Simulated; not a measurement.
# NaCoO2 (R-3m): a series of runs

One crystal, NaCoO2, is run at these levels: PBE; tasks: single point.

All numbers are computed with an electronic-structure code; they aren't measurements. Logs are shortened: lines on timing, memory, paths and dates and some standing lists are left out, and cuts for length are marked.

## 1. The structure

Symmetry: R-3m, No. 166, trigonal system. Conventional cell: a = 2.881 Å, b = 2.881 Å, c = 15.440 Å, α = 90.00°, β = 90.00°, γ = 120.00°. Co (site symmetry -3m) is surrounded by 6 O at 1.93 Å. Na (site symmetry -3m) has 6 O at 2.30 Å as nearest neighbours. O (site symmetry 3m) has 3 Co at 1.93 Å as nearest neighbours.

The cell is a database's computed one.

## 2. Single point, PBE, collinear spin, ferromagnetic start

The input, input.yaml:

```yaml
crystal:
  lattice:
    - [1.4406845822, 0.8317796313, 5.146655142]
    - [-1.4406845822, 0.8317796313, 5.146655142]
    - [0.0, -1.6635592627, 5.146655142]
  atoms:
    - { symbol: Co, position: [0.5, 0.5, 0.5], spin: 2.0 }
    - { symbol: Na, position: [0.0, 0.0, 0.0] }
    - { symbol: O, position: [0.76940706, 0.76940706, 0.76940706] }
    - { symbol: O, position: [0.23059294, 0.23059294, 0.23059294] }
hamiltonian:
  xc: pbe
  pseudopotentials: { kind: paw }
magnetization:
  spin_polarized: true
kpoints:
  mp_grid: { grid: [11, 11, 11] }
scf:
  occupations: { method: gaussian, width: 0.013 }
output:
  forces: true
  stress: true
  eigenvalues: true
```

Potentials or basis: built-in PAW.

The run is started by

```bash
> dft run input.yaml --threads 2 --pin off --max-ram 5632MiB --backend cpu --events-out ev --progress --plain --runs-dir out
```

Log:

```text
Warning: RAYON_NUM_THREADS=2 ignored (pool sized by the plan → 2); use --threads N
basis.fft_grid_basis auto: the FFT boxes are laid along the combinations [[1, 0, -1], [0, 1, -1], [0, 0, 1]] of the cell's own vectors, 2.881, 2.881 and 5.409 Å long. The dense box has 20×20×40 points. Along the cell's own vectors, as sized, it would have 40×40×40, 4.00 times as many. Of the 12 symmetry operations that the crystal satisfies within crystal.symmetry.tolerance (time reversal apart; of a slab, those that keep its plane) the dense box along the cell's own vectors carries 12, and the one as laid loses 8 of those. basis.fft_grid_basis: typed keeps the cell's own vectors: state it where this run's energies or levels are differenced outside the engine with another run's, or held beside a run that keeps those vectors.
Engine: dft, x86_64-unknown-linux-gnu
Pseudopotentials: kind: paw
Pseudopotential: Co, paw, valence charge 17, recommended cutoff 420 eV (normal), Co.paw
Pseudopotential: Na, paw, valence charge 9, recommended cutoff 420 eV (normal), Na.paw
Pseudopotential: O, paw, valence charge 6, recommended cutoff 420 eV (normal), O.paw
Functional definition: PBE
  parameter kappa = 0.804
  parameter beta = 0.06672455060314922
  exchange = pbe_x(kappa = kappa, mu = beta*pi^2/3)
  correlation = pbe_c(beta = beta)
Crystal: 4 atoms, lattice volume = 37.004 Å³
Basis set: ecut = 420 eV, 701 PW (Γ), FFT grids on a1−a3, a2−a3, a3, exchange–correlation on 40×40×80 points (8 copies of the dense FFT grid, shifted against one another)
Bands: 24, of which v1, the nominal top of the filled ones, is band 19 counted from 1 (18 counted from 0)
Symmetry: 12 space group operations
Space group: R-3m (ITA 166), of the structure as read, at distance tolerance 3.3e-5 Å
Magnetic group: BNS 166.97 (UNI 1327), of the structure as read, at distance tolerance 3.3e-5 Å
k-points: 146 of 1331
Non-local potential: Co, projectors of the file, l = 0: 3, l = 1: 2, l = 2: 3, l = 3: 1
Non-local potential: Na, projectors of the file, l = 0: 3, l = 1: 2, l = 2: 1
Non-local potential: O, projectors of the file, l = 0: 2, l = 1: 2, l = 2: 1
PAW form: soft (Blöchl's): semilocal exchange-correlation on the pseudo side does not see the compensation charge
PAW one-centre angular grid: Co, 590 points (default); XC on 64 Gauss nodes
PAW one-centre angular grid: Na, 110 points (default); XC on 64 Gauss nodes
PAW one-centre angular grid: O, 110 points (default); XC on 64 Gauss nodes
Initial density: superposition of atomic densities (chi_scale 0.1, normalization cell, long waves kept (reshape's long-wave potential 0.11 eV rms))
Starting moments: Σ|m| = 2 μB on 1 of 4 sites
Initial wavefunctions: pseudopotential atomic-orbital guess
Functional: x = pbe(κ = 0.804, μ = 0.2195149727645171), c = pbe(β = 0.06672455060314922)
[... 15 lines left out ...]
WARN: the starting moments were not kept: the SCF closed with an absolute magnetisation of 2.0e-6 μB, where they sum to 2 μB in size (1 site). That is at most 0.1 of that sum. Measured as dr2_m measures the in/out step, that magnetisation stands 1.6e-12 eV from none, at or under the dr2_threshold of 1.0e-7 eV: it is no larger than a step whose dr2_m would equal this threshold. The system may hold no moment; this SCF shows only that its start led to no more than that. To try another start: raise the starting moments (crystal.atoms[].spin, magnetization.per_species, magnetization.initial_magnetization, or on a non-collinear deck that types none of these the spinor_matrix: blocks that start its atoms; where the total moment is fixed, keep their sum and leave initial_magnetization as it is; typed ones take the place of any that the run laid by itself, positive ones on a crystal's lanthanoids without a Hubbard term where scf.initial_density.shell_occupations: [] is typed) or, if the notice of its spin-set hold's release reads "site moments contracting" or "site moments show no strong build", lengthen the hold (scf.mixing.spin_hold: { on: { confirm: 4 } }). Each may lead to a state that holds a moment. A second SCF, from the converged charge density, with the starting moments and any scf.initial_density.shell_occupations laid on it anew, would have followed, and was not run: the deck does not ask for one (magnetization.retry_lost_moments is false, the default). To let it run, set magnetization.retry_lost_moments: true and run the deck again, where that key's refused combinations let it; where memory then withholds it, that run's warning says so.
SCF converged after 12 iterations
Magnetization: 0.0000 μB (19.0000 up, 19.0000 down)
Absolute magnetization: 0.0000 μB (∫|ρ↑−ρ↓|, with the PAW one-centre terms)
Spin contamination: 0.0000 ħ² per cell (⟨S²⟩ above its minimum at these occupations)
Per-site moments (μB) at R_I (Å): [(4.16140894294702e-7, 0.7979115799089852), (1.72577054572624e-8, 0.9481941166988078), (-4.900657302945605e-7, 0.7979115799089852), (-4.900657303160248e-7, 0.7979115799089856)]
Free energy (F): -7747.689296 eV
Harris-Foulkes:  -7747.689296 eV  (|F-HF|=6.18e-10)
Internal energy: -7747.689296 eV  (E = F + TS)
E sigma→0 (E₀):  -7747.689296 eV
Fermi energy:    11.639762 eV
--- Per-component energies (eV) ---
  E_band       = -492.745668
  E_kinetic    = 924.327055
  E_local      = -5383.449476  (includes V_loc(G=0)·N_el)
  E_nonlocal   = 666.191372
  E_hartree    = 2168.800608
  E_xc         = -346.181879
  E_vxc        = -444.543181  (∫ρ·V_xc dr)
  E_paw        = -2091.258060  (= ΣΔE_a)
  E_vpaw       = -592.875848  (= ΣTr[D̂ρ^β])
  E_aug_tail   = 0.004798  (compensation charges beyond the density's cutoff)
  E_ewald      = -3686.123714
  E_smearing   = -0.000000  (= −TS)
  E_closure    = 0.000000  (closes the sum)
  Σ components = -7747.689296   (vs F -7747.689296, Δ=0.00e0)
--- Forces (eV/Å), atoms counted from 1 ---
  atom   1  Co    -0.00000000     0.00000000     0.00000000
  atom   2  Na    -0.00000000     0.00000000     0.00000000
  atom   3  O      0.00000000    -0.00000000     0.05524016
  atom   4  O      0.00000000     0.00000000    -0.05524016
  max |Σ_I F_I| component: 2.08e-17 eV/Å
--- Stress (GPa, compression-positive) ---
        7.309904       0.000000       0.000000
        0.000000       7.309904       0.000000
        0.000000       0.000000       4.570614
  P = ⅓ Tr σ = 6.3968 GPa (63.968 kbar)
--- Band table (eV; the first three rows and the last of 292) ---
  k-point 0 ↑: bands = ["-83.9155", "-47.2180", "-47.2180", "-47.1081", "-40.1181", "-12.1371", "-11.9207", "-11.9207", "-8.8691", "-6.9409", "4.3667", "5.8708", "5.8708", "8.6842", "8.9493", "8.9493", "9.9540", "9.9540", "10.9126", "13.1873", "13.1873", "15.1207", "19.2626", "21.3260"]
  k-point 1 ↑: bands = ["-83.9151", "-47.2227", "-47.2191", "-47.1074", "-40.1150", "-12.1248", "-11.9539", "-11.9264", "-8.7654", "-6.9493", "4.5011", "5.7368", "5.9195", "8.3334", "8.6612", "8.7737", "10.1174", "10.1969", "10.9483", "12.9632", "13.1371", "15.4952", "19.6237", "21.4826"]
  k-point 2 ↑: bands = ["-83.9139", "-47.2354", "-47.2221", "-47.1054", "-40.1068", "-12.0918", "-12.0391", "-11.9415", "-8.4819", "-6.9704", "4.8588", "5.4666", "6.0485", "7.1940", "8.1859", "8.8508", "10.2305", "10.5244", "11.0090", "12.5223", "13.0412", "16.4167", "20.3534", "21.9369"]
  k-point 145 ↓: bands = ["-83.9151", "-47.2227", "-47.2191", "-47.1074", "-40.1149", "-12.1658", "-11.9526", "-11.9264", "-8.4999", "-7.2254", "5.2143", "5.6127", "5.9419", "7.7308", "8.3221", "8.6144", "10.0948", "10.1900", "11.0946", "12.9416", "13.1776", "17.0776", "18.5582", "21.0304"]
```

Run time: 7.2 s. Hardware: 2 threads of Intel Xeon Platinum 8488C (Sapphire Rapids), shared host; peak memory 0.53 GiB.

What came out:

| Quantity | Value |
| --- | --- |
| Free energy | -7747.6893 eV |
| Pressure | 6.4 GPa |
| Largest force | 0.055 eV/Å |
| Band gap on the k mesh | 0.99 eV, indirect (least direct gap 1.07 eV) |
| Net moment | 0.00 μB per cell |
| Absolute moment | 0.00 μB per cell |

Forces on the atoms (eV/Å):
```
Co   0.000  0.000  0.000
Na   0.000  0.000  0.000
O    0.000  0.000  0.055
O    0.000  0.000 -0.055
```

Caveat: the starting moments collapsed, and a magnetic state may lie lower; odd divisions of the mesh miss points on the zone boundary, where band edges often lie, so the gap on the mesh can be too wide; the pressure holds a Pulay correction of +0.7 GPa for the finite cutoff; the starting moments weren't kept.

## 3. Single point, PBE, collinear spin, ferromagnetic start

input.yaml, as its differences from that of step 2:

```diff
@@ -18,3 +18,3 @@
 scf:
-  occupations: { method: gaussian, width: 0.013 }
+  occupations: { method: gaussian, width: 0.014 }
 output:
```

Potentials or basis: built-in PAW.

The run is started by

```bash
> dft run input.yaml --threads 2 --pin off --max-ram 5632MiB --backend cpu --events-out ev --progress --plain --runs-dir out
```

Wall time 7.1 s (2 threads of Intel Xeon Platinum 8488C (Sapphire Rapids), shared host); peak memory 0.52 GiB.

Results (log left out):

| Property | Result |
| --- | --- |
| Free energy | -7747.6893 eV |
| Pressure | 6.4 GPa |
| Largest force | 0.055 eV/Å |
| Band gap on the k mesh | 0.99 eV, indirect (least direct gap 1.07 eV) |
| Net moment | 0.00 μB per cell |
| Absolute moment | 0.00 μB per cell |

Forces on the atoms (eV/Å):
```
Co   0.000  0.000  0.000
Na   0.000  0.000  0.000
O    0.000  0.000  0.055
O    0.000  0.000 -0.055
```

Stress tensor (GPa, compression positive):
```
7.31 0.00 0.00
0.00 7.31 0.00
0.00 0.00 4.57
```

Levels at points of the mesh, in eV from the valence-band top:
Spin up:
```csv
k point,band 15,band 16,band 17,band 18,band 19,band 20,band 21,band 22,band 23,band 24
"(0.00, 0.00, 0.00)",-2.20,-2.20,-1.19,-1.19,-0.23,2.04,2.04,3.98,8.12,10.18
```
Spin down:
```csv
k point,band 15,band 16,band 17,band 18,band 19,band 20,band 21,band 22,band 23,band 24
"(0.00, 0.00, 0.00)",-2.20,-2.20,-1.19,-1.19,-0.23,2.04,2.04,3.98,8.12,10.18
```

Caveat: the starting moments collapsed, and a magnetic state may lie lower; odd divisions of the mesh miss points on the zone boundary, where band edges often lie, so the gap on the mesh can be too wide; the pressure holds a Pulay correction of +0.7 GPa for the finite cutoff; the starting moments weren't kept. A k mesh can miss the band edges.

## 4. Single point, PBE, collinear spin, ferromagnetic start

input.yaml, as its differences from that of step 3:

```diff
@@ -18,3 +18,3 @@
 scf:
-  occupations: { method: gaussian, width: 0.014 }
+  occupations: { method: gaussian, width: 0.015 }
 output:
@@ -23 +23,5 @@
   eigenvalues: true
+  write_density: true
+  write_potential: true
+  elf: true
+  volumetric_format: npy
```

Potentials or basis: built-in PAW.

The run is started by

```bash
> dft run input.yaml --threads 2 --pin off --max-ram 5632MiB --backend cpu --events-out ev --progress --plain --runs-dir out
```

Log:

```text
Warning: RAYON_NUM_THREADS=2 ignored (pool sized by the plan → 2); use --threads N
basis.fft_grid_basis auto: the FFT boxes are laid along the combinations [[1, -1, 0], [0, 1, 0], [0, -1, 1]] of the cell's own vectors, 2.881, 5.409 and 2.881 Å long. The dense box has 20×40×20 points. Along the cell's own vectors, as sized, it would have 40×40×40, 4.00 times as many. Of the 12 symmetry operations that the crystal satisfies within crystal.symmetry.tolerance (time reversal apart; of a slab, those that keep its plane) the dense box along the cell's own vectors carries 12, and the one as laid loses 8 of those. basis.fft_grid_basis: typed keeps the cell's own vectors: state it where this run's energies or levels are differenced outside the engine with another run's, or held beside a run that keeps those vectors. Those combinations have planes normal to reciprocal vector 3, as the cell's own vectors have. Each planar average written beside output.write_density, output.write_potential has a row for each plane of the box: 20. The volumetric files lie along those combinations, not along the cell's own vectors: a cube or XSF file states them, and fields.json those of NumPy files.
[... 2 set-up lines as earlier in the session ...]
[... 80 lines left out ...]
  k-point 0 ↑: bands = ["-83.9155", "-47.2180", "-47.2180", "-47.1081", "-40.1181", "-12.1371", "-11.9207", "-11.9207", "-8.8691", "-6.9409", "4.3667", "5.8708", "5.8708", "8.6842", "8.9493", "8.9493", "9.9540", "9.9540", "10.9126", "13.1873", "13.1873", "15.1207", "19.2626", "21.3260"]
  k-point 1 ↑: bands = ["-83.9151", "-47.2227", "-47.2191", "-47.1074", "-40.1150", "-12.1248", "-11.9539", "-11.9264", "-8.7654", "-6.9493", "4.5011", "5.7368", "5.9195", "8.3334", "8.6612", "8.7737", "10.1174", "10.1969", "10.9483", "12.9632", "13.1371", "15.4952", "19.6237", "21.4826"]
  k-point 2 ↑: bands = ["-83.9139", "-47.2354", "-47.2221", "-47.1054", "-40.1068", "-12.0918", "-12.0391", "-11.9415", "-8.4819", "-6.9704", "4.8588", "5.4666", "6.0485", "7.1940", "8.1859", "8.8508", "10.2305", "10.5244", "11.0090", "12.5223", "13.0412", "16.4167", "20.3534", "21.9369"]
  k-point 145 ↓: bands = ["-83.9151", "-47.2227", "-47.2191", "-47.1074", "-40.1149", "-12.1658", "-11.9526", "-11.9264", "-8.4999", "-7.2254", "5.2143", "5.6126", "5.9419", "7.7308", "8.3221", "8.6144", "10.0948", "10.1900", "11.0946", "12.9416", "13.1776", "17.0776", "18.5582", "21.0304"]
```

v_z.tsv:

```text
# z_ang	v_es[eV]	v_tot_up[eV]	v_tot_dn[eV]
# format = dft-planar-average/11
# xc	pbe
# density_cutoff_ev	1680
# datasets	Co=:simpson_from_first_knot:soft	Na=:simpson_from_first_knot:soft	O=:simpson_from_first_knot:soft
# lattice	1.440684582	0.831779631	5.146655142
# lattice	-1.440684582	0.831779631	5.146655142
# lattice	0.000000000	-1.663559263	5.146655142
# sites	4
# site	27	0.000000000	-0.000000000	7.719982713
# site	11	0.000000000	0.000000000	0.000000000
# site	8	0.000000000	-0.000000000	11.879618405
# site	8	0.000000000	-0.000000000	3.560347021
0.000000	5.012505e0	-6.219505e0	-6.219505e0
0.270442	5.028496e0	-6.183884e0	-6.183883e0
0.540883	4.978242e0	-6.195929e0	-6.195929e0
0.811325	4.910083e0	-6.221254e0	-6.221253e0
1.081767	4.719661e0	-6.379415e0	-6.379414e0
1.352209	4.309132e0	-6.798222e0	-6.798221e0
[... 12 lines left out ...]
4.867951	4.978242e0	-6.195929e0	-6.195929e0
5.138393	5.028496e0	-6.183884e0	-6.183883e0
```

Run time: 8.8 s. Hardware: 2 threads of Intel Xeon Platinum 8488C (Sapphire Rapids), shared host; peak memory 0.53 GiB.

What came out:

```yaml
Free_energy: -7747.6893 eV
Pressure: 6.4 GPa
Largest_force: 0.055 eV/Å
Band_gap_on_the_k_mesh: 0.99 eV, indirect (least direct gap 1.07 eV)
Net_moment: 0.00 μB per cell
Absolute_moment: 0.00 μB per cell
```

Forces in eV/Å, atoms in the order of the input:
```
Co   0.000  0.000  0.000
Na   0.000  0.000  0.000
O    0.000  0.000  0.055
O    0.000  0.000 -0.055
```

Levels at points of the mesh, in eV from the valence-band top:
Spin up:
```
           k point  band 17  band 18  band 19  band 20  band 21  band 22
(0.00, 0.00, 0.00)    -1.19    -1.19    -0.23     2.04     2.04     3.98
```
Spin down:
```csv
k point,band 17,band 18,band 19,band 20,band 21,band 22
"(0.00, 0.00, 0.00)",-1.19,-1.19,-0.23,2.04,2.04,3.98
```

Caveat: the starting moments collapsed, and a magnetic state may lie lower; odd divisions of the mesh miss points on the zone boundary, where band edges often lie, so the gap on the mesh can be too wide; the pressure holds a Pulay correction of +0.7 GPa for the finite cutoff; the starting moments weren't kept.
